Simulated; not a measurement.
**Gradients and hyperfine constants around a point defect in MgO with Fe replacing Mg**

Defect: Fe replacing Mg, cell charge +1, 54 atoms; a supercell of MgO (rock salt type, Fm-3m) built from a measured structure from the Crystallography Open Database (COD), with the ions relaxed around the defect (PBE).

Space group Fm-3m (No. 225); a = 12.6510 Å.

```
site  Wyckoff  site symmetry       x       y       z
  Fe       4a           m-3m  0.0000  0.0000  0.0000
 Mg2      48h           m.m2  0.1679  0.1679  0.0000
 Mg5      32f            .3m  0.3332  0.1668  0.1668
Mg15      24e           4m.m  0.5000  0.5000  0.3347
 O28      32f            .3m  0.1662  0.1662  0.1662
 O30      24e           4m.m  0.5000  0.5000  0.1636
 O32      48i           m.m2  0.5000  0.3335  0.3335
 O41       4b           m-3m  0.5000  0.5000  0.5000
```

One atom of each set is listed; the run and its k-mesh use a cell of 54 atoms with edges of 8.95, 8.95, 8.95 Å.

Level of theory: DFT, PBE, plane waves and PAW, scalar-relativistic, collinear spin, 420 eV cutoff, Γ-centred 3×3×3 k-points, Fermi–Dirac smearing 0.01 eV, cell charge +1. Start moments as typed (μB): 5 on each Fe, none on the rest. The program fits them to the shells of the files, so those used differ somewhat.

V_zz is the principal component of the electric field gradient with the largest magnitude, η = (V_xx − V_yy)/V_zz and C_Q = eQV_zz/h.

Moments used: Q(17O) = -25.58 mb; Q(25Mg) = 199.4 mb. A dash for C_Q marks nuclei without such a moment.

A_iso = (2μ₀/3) g_e μB g_N μN ρ_s(0)/(2S h), the Fermi-contact part, from the all-electron spin density at the nucleus; none is given for heavy atoms that carry spin.

Task: List the sites by distance from the defect with their parameters.

Result: The cell carries 5 unpaired electrons (S = 5/2).

| site | atoms alike | distance (Å) | V_zz (10²¹ V/m²) | η | C_Q (MHz) | m (μB) | A_iso (MHz) |
| --- | --- | --- | --- | --- | --- | --- | --- |
| Fe | 1 | 0.00 | <0.005 | – | – | 3.81 | -17.6 (57Fe) |
| O30 | 6 | 2.07 | 2.46 | 0.00 | -1.52 | 0.12 | -9.8 (17O) |
| Mg2 | 12 | 3.00 | -0.26 | 0.15 | -1.25 | 0.00 | -0.1 (25Mg) |
| O28 | 8 | 3.64 | 0.039 | 0.02 | -0.024 | 0.00 | 0.0 (17O) |
| Mg15 | 6 | 4.23 | 0.47 | 0.00 | 2.27 | 0.00 | -0.4 (25Mg) |
| O32 | 12 | 4.72 | 0.36 | 0.36 | -0.225 | 0.00 | -0.3 (17O) |
| Mg5 | 8 | 5.16 | 0.007 | 0.03 | 0.033 | 0.00 | 0.0 (25Mg) |
| O41 | 1 | 6.33 | <0.005 | – | ≈0 | 0.00 | 0.0 (17O) |

In the pure host every site is cubic and has no gradient, so all of these come from the defect and its images; values under about 0.05 can also be noise of the relaxation.

The impurity has 6 O at 2.07 Å. Its isomer shift, from the density at the nucleus and a line fitted to measured compounds (rms miss 0.11 mm/s), is 0.55 mm/s against α-Fe, with ΔE_Q = 0.00 mm/s.

The defect repeats with the cell of 54 atoms, so it feels its images. O32, Mg5 and O41 lie about as near to a second image as to the first, so V_zz and η there (zeros too) aren't those beside a lone defect. The centre was started off its lattice site, so that it could distort. A uniform background compensates the cell's charge. The cell keeps the host's lattice, and with the defect in it the PBE pressure is 6 GPa (in a charged cell this depends on the convention for the mean potential). Semilocal functionals spread defect spins too far and underestimate core polarisation. Measured constants also hold orbital terms, which on transition-metal ions can be as large as the contact part and opposite in sign.

Cost: a run of the calculation behind this (54 atoms in its input) needed 9.4 min (wall time) on 4 threads of Arm Neoverse V1, with a peak memory of 4.3 GiB. Launch command: `dft run input.yaml --threads 4 --pin off --max-ram 10240MiB --backend cpu --events-out ev --progress --plain --runs-dir out`. The machine was shared with other jobs. The program was a development build.
